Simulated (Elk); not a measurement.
# YbP: near-edge spectrum at the P L2,3 edge

```
Yb P
1.0
     0.00000    2.90012    2.90012
     2.90012    0.00000    2.90012
     2.90012    2.90012    0.00000
Yb P
1 1
Direct
  0.50000 0.50000 0.50000
  0.00000 0.00000 0.00000
```

Atom numbers follow the list: Yb1, P2.

Conventional cell: a = 5.800 Å, b = 5.800 Å, c = 5.800 Å, α = 90.00°, β = 90.00°, γ = 90.00°. Around Yb (atom 1) lie 6 P at 2.90 Å. P (atom 2) is surrounded by 6 Yb at 2.90 Å.

The cell is the one relaxed in the Materials Project (mp-2390), not relaxed further here; entries there can be hypothetical.

Where the f shell is localised, expect the real compound to differ from this run without U.

Level of theory: DFT, PBE, all-electron APW+lo, Dirac cores, scalar-relativistic bands with second-variational spin-orbit coupling (Elk 11.2.3 with local patches).

The runs use a Γ-centred 9×9×9 k mesh, Fermi–Dirac smearing of 0.272 eV, R·Kmax = 8 on the mean sphere radius, lmax = 10, no spin polarisation; Elk's stock basis has no local orbital for empty d or f shells, so empty levels can lie too high; no run of a second program bears this one out, and levels, gaps and moments can depend on Elk's basis and start; Elk's second-variational spin–orbit coupling lacks p1/2 local orbitals, so p splittings of heavy atoms come out low, by 10 to 20 %.

The P 2p shell is put among the bands by a local orbital, and Im ε is summed over dipole transitions between independent particles: no core hole and no many-body shifts, Lorentzian width 0.27 eV, then smoothed by a Gaussian of σ = 0.45 eV. The mean is that of the xx, yy and zz components. Energies count from the threshold (the core level to the lowest empty state), 117 eV on the Kohn–Sham scale; measured edges lie higher. Transitions from the deeper spin–orbit partner start 0.9 eV higher, and overlap the range shown. Heights depend on the basis, and the smearing of the occupations adds weight just under the threshold. Peak positions grow less certain, by 1 to 2 eV, past some 12 eV over an onset, and fine ripples come from the finite k mesh.

Intensity scaled to 100 at the maximum of the mean:

| E − threshold (eV) | mean |
| --- | --- |
| -1.5 | 5 |
| -1.0 | 5 |
| -0.5 | 6 |
| -0.1 | 7 |
| 0.4 | 7 |
| 0.9 | 9 |
| 1.3 | 11 |
| 1.8 | 15 |
| 2.3 | 21 |
| 2.7 | 28 |
| 3.2 | 39 |
| 3.7 | 54 |
| 4.1 | 72 |
| 4.6 | 86 |
| 5.1 | 90 |
| 5.6 | 91 |
| 6.0 | 93 |
| 6.5 | 97 |
| 7.0 | 97 |
| 7.4 | 90 |
| 7.9 | 77 |
| 8.4 | 61 |
| 8.8 | 49 |
| 9.3 | 46 |
| 9.8 | 51 |
| 10.2 | 56 |
| 10.7 | 58 |
| 11.2 | 56 |
| 11.6 | 51 |
| 12.1 | 48 |
| 12.6 | 54 |
| 13.1 | 70 |
| 13.5 | 87 |
| 14.0 | 98 |
| 14.5 | 99 |
| 14.9 | 90 |
| 15.4 | 79 |
| 15.9 | 72 |
| 16.3 | 68 |
| 16.8 | 68 |
| 17.3 | 69 |
| 17.7 | 75 |

Task: List the distinct peaks of the mean spectrum (prominence of 5 units or more within this range), on the full energy grid.

Result: 6.7 eV (98), 10.7 eV (58), 14.3 eV (100).

Run time: the Elk run behind this (2 atoms in its input) took 5.7 min of wall time on one thread (processor not recorded).
